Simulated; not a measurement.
## Strain response of SiO2

Theory: DFT LDA, scalar-relativistic, plane waves, PAW. Settings: 420 eV cutoff, 6×6×4 k-mesh, Gaussian smearing of 0.02 eV, no spin polarisation.

Reference structure (relaxed):

```yaml
crystal:
  lattice:
    - [5.03870, 0.00000, 0.00000]
    - [-2.51935, 4.36364, 0.00000]
    - [0.00000, 0.00000, 5.52485]
  atoms:
    - { symbol: Si, position: [0.00000, 0.50000, 0.33333] }
    - { symbol: Si, position: [0.50000, 0.50000, 0.66667] }
    - { symbol: Si, position: [0.50000, 0.00000, 0.00000] }
    - { symbol: O, position: [0.58439, 0.79220, 0.83333] }
    - { symbol: O, position: [0.79220, 0.58439, 0.50000] }
    - { symbol: O, position: [0.79220, 0.20780, 0.16667] }
    - { symbol: O, position: [0.41561, 0.20780, 0.83333] }
    - { symbol: O, position: [0.20780, 0.41561, 0.50000] }
    - { symbol: O, position: [0.20780, 0.79220, 0.16667] }
```

Deformation: c alone is stretched, the rest of the cell is held and the atoms relax, all within the symmetry that the strain leaves. Energies are extrapolated to zero smearing. Gaps are Kohn–Sham gaps over the whole zone.

```csv
strain (%),ΔE (meV/atom),a (Å),b (Å),c (Å),gap (eV)
-2.0,3.5,5.039,5.039,5.414,5.57
-1.0,0.9,5.039,5.039,5.470,5.53
+0.0,0.0,5.039,5.039,5.525,5.49
+1.0,0.9,5.039,5.039,5.580,5.44
+2.0,3.4,5.039,5.039,5.635,5.38
```

(1) What stiffness (1/V) d²E/dε² at zero strain does a cubic fit over all points give?

(2) How fast does the gap move with strain on either side?

## Answers

(1) A cubic fit gives (1/V) d²E/dε² = 203 GPa at zero strain (the elastic constant along c at held a and b).

(2) -44 meV per percent on the compressed side and -49 meV per percent on the stretched side; it is indirect at -1.0 %, indirect at zero and indirect at +1.0 %.

This form isn't the usual stable structure of the compound.

Cost: 5 runs of about 1.3 core-minutes in all, on Oxide Virtual Turin-like Processor (Zen 5) (shared hosts).